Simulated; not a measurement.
BePd:

```
CELL_PARAMETERS angstrom
2.81300 0.00000 0.00000
0.00000 2.81300 0.00000
0.00000 0.00000 2.81300
ATOMIC_POSITIONS crystal
Pd 0.50000 0.50000 0.50000
Be 0.00000 0.00000 0.00000
```

Base run:

- Program: an electronic-structure code
- Functional: r2SCAN
- Potentials or basis: all-electron LAPW, scalar-relativistic
- Cutoff: 254 eV
- Density cutoff: 1015 eV
- Basis error allowed: 0.001 eV/atom
- k mesh: 9 × 9 × 9
- Occupations: fermi-dirac, width 0.05 eV
- Spin: no spin polarisation

Its results: pressure -0.2 GPa.

Question: The run is repeated on the same cell with these changes: functional from r2SCAN to LDA. What comes out?

Answer: Pressure -8.2 GPa.

Not every run made on this cell is shown here.

Of two timed runs behind this (inputs of 2 atoms), the shorter took 7.5 s of wall time and the longer 9.8 s, on one thread of Arm Neoverse V1. The hosts were shared, so the times are rough. The program was a development build.
